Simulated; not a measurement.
A series in volume per atom on Te

Results calculated with an electronic-structure code, not measured. Density functional energy, stress (positive in compression), forces and moments (in spheres) of a cell at fixed atoms, energy at zero smearing over the elements' standard crystals or gases in the same functional; plane waves with PAW datasets, Gamma-centred k mesh.

Cell of the first row (space group R-3m, No. 166):
```
Te
1.0
      2.2337     1.2896     1.7914
     -2.2337     1.2896     1.7914
      0.0000    -2.5792     1.7914
Te
1
Direct
  0.50000 0.50000 0.50000
```

Settings of every row: functional PBE; dispersion none; spin none; wave cutoff 420 eV; k mesh 15x15x15; occupations gaussian; smearing width 0.15 eV.

Limits: no spin-orbit coupling, which can matter with elements this heavy; the cell comes from a prototype or a list of computed structures and needn't be the stable phase.

| row | volume per atom (Å³) | pressure (GPa) | energy over elements (eV/atom) |
| --- | --- | --- | --- |
| 1 | 30.962 | 3.17 | 0.0559 |
| 2 | 32.707 | 0.02 | 0.0395 |
| 3 | 33.579 | -1.22 | 0.0429 |
| 4 | 34.451 | ? | ? |
| 5 | 35.323 | -3.2 | 0.0678 |

Question: what pressure and energy over elements should row 4 give?

Worked fit of pressure. Take u = (V_r/V)^(2/3) − 1 with V_r = 33.143 Å³ an atom, which is twice the finite (Eulerian) strain; such expansions in the strain, on which the Birch-Murnaghan equation of state is built, carry the rest volume and the bulk modulus. The shown rows have u = 0.04643, 0.00887, -0.00868, -0.04158. Least squares give pressure = −0.624 + 71.26 × u + 224.7 × u² GPa; a straight line predicts inner rows, each left out in turn, worse (root mean square 0.29 against 0.012 GPa). The rows lie off it by 0.00, -0.01, 0.01, 0.00. The pressure vanishes at u = 0.0085, or V = 32.72 Å³ an atom, and there the bulk modulus at fixed shape and fractions is B = −V dP/dV = (2/3)(1 + u) dP/du = 50.5 GPa. Letting shape and atoms relax would as a rule lower it, by much in layered, chain or molecular crystals. The withheld row has u = -0.02547, so the fit gives −0.624 + 71.26 × (-0.02547) + 224.7 × (-0.02547)² = -2.29 GPa.

The calculation gave -2.29 GPa. The fit meets it to the printed digit.

Worked fit of energy over elements. Take u = (V_r/V)^(2/3) − 1 with V_r = 33.143 Å³ an atom, which is twice the finite (Eulerian) strain; such expansions in the strain, on which the Birch-Murnaghan equation of state is built, carry the rest volume and the bulk modulus. The shown rows have u = 0.04643, 0.00887, -0.00868, -0.04158. Least squares give energy over elements = 0.04035 − 0.1903 × u + 11.309 × u² eV/atom; a straight line predicts inner rows, each left out in turn, worse (root mean square 0.014 against 0.0001 eV/atom). The rows lie off it by 0.0000, -0.0001, 0.0000, 0.0000. Its lowest point lies at u = 0.0084, or V = 32.73 Å³ an atom, and the curvature there gives the bulk modulus at fixed shape and fractions, B = (4/9)(1 + u)² E″(u)/V = 50 GPa. Letting shape and atoms relax would as a rule lower it, by much in layered, chain or molecular crystals. The withheld row has u = -0.02547, so the fit gives 0.04035 − 0.1903 × (-0.02547) + 11.309 × (-0.02547)² = 0.0525 eV/atom.

The calculation gave 0.0527 eV/atom. The fit lies 0.0002 eV/atom (0.71 % of the column's range) below it; its largest miss of a shown row is 0.0001 eV/atom.

Timing: 5 timed runs behind this (PBE single point) took 6.1 to 9.1 s of wall time each (median 6.4 s), on one thread of Arm Neoverse V2. Launch command: `dft run input.yaml --threads 1 --pin off --max-ram 2048MiB --backend cpu --events-out ev --progress --plain --runs-dir out`. The hosts were shared with other jobs. The program was a development build.
